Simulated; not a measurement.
Crystal: AlAs.

```xyz
2
Lattice="0.0000 2.8304 2.8304 2.8304 0.0000 2.8304 2.8304 2.8304 0.0000" Properties=species:S:1:pos:R:3 pbc="T T T"
As    4.2456    4.2456    4.2456
Al    0.0000    0.0000    0.0000
```

Base run:

* Program: an electronic-structure code
* Functional: PBE
* Potentials or basis: all-electron LAPW, scalar-relativistic
* Cutoff: 257 eV (chosen from the basis error)
* Basis error allowed: 0.001 eV/atom
* k mesh: 8 × 8 × 8
* Occupations: gaussian, width 0.029 eV
* Spin: no spin polarisation

Its results: band gap on the k mesh 1.44 eV, indirect (least direct gap 2.05 eV); pressure 2.6 GPa.

**Question.** The run is repeated on the same cell with these changes: functional from PBE to RPBE; occupations from gaussian, width 0.029 eV to fermi-dirac, width 0.05 eV. What comes out?

**Answer.** Band gap on the k mesh 1.52 eV, indirect (least direct gap 2.19 eV); pressure 4.2 GPa.

Wall-clock times with 2 atoms in the input: PBE single point, 9.4 s; RPBE band structure, 17 s. They ran on one thread of Intel Xeon Platinum 8259CL (Skylake/Cascade Lake). This isn't a like-for-like benchmark. The hosts were shared, so the times are rough. The program was a development build.
